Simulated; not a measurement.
The system is Si.

```xyz
2
Lattice="0.0000 2.7219 2.7219 2.7219 0.0000 2.7219 2.7219 2.7219 0.0000" Properties=species:S:1:pos:R:3 pbc="T T T"
Si    2.7219    2.7219    2.7219
Si    4.0828    4.0828    4.0828
```

* Program: an electronic-structure code
* Task: relaxation of cell and atoms
* Functional: RPBE
* Potentials or basis: built-in PAW
* Cutoff: 420 eV (not typed: the program's choice for these potentials)
* k mesh: 8 × 8 × 8
* Occupations: fermi-dirac, width 0.05 eV
* Spin: no spin polarisation

At the start: volume 20.16 Å³/atom.

Q: How do energy, volume and symmetry change on relaxing?

A: It ends after 4 steps and the volume is 20.81 Å³/atom (+3.2 %); space group Fd-3m (No. 227, to 0.05 Å).

Step by step:
| step | energy change (eV) | largest force (eV/Å) | volume (Å³) |
| --- | --- | --- | --- |
| 1 | 0.0000 | 0.0000 | 40.33 |
| 2 | -0.0109 | 0.0000 | 41.31 |
| 3 | -0.0115 | 0.0000 | 41.63 |
| 4 | -0.0117 | 0.0000 | 41.63 |

Final structure:
```
Si
1.0
     0.00000    2.75069    2.75069
     2.75069    0.00000    2.75069
     2.75069    2.75069    0.00000
Si
2
Direct
  0.50000 0.50000 0.50000
  0.75000 0.75000 0.75000
```

Caveat: the plane-wave basis is chosen anew once the cell has moved, so the energies of steps on either side of that aren't comparable; the PAW data sets come from PBE, with cores solved anew for the run's functional, which leaves a small shift of forces and pressure.

The RPBE cell relaxation behind this (2 atoms in its input) took 3.3 s of wall time on 2 threads of Intel Xeon at 2.7 GHz, with a peak memory of 0.32 GiB. The command was `dft run input.yaml --threads 2 --pin off --max-ram 5632MiB --backend cpu --events-out ev --progress --plain --runs-dir out`. The host was shared with other jobs. The program was a development build.
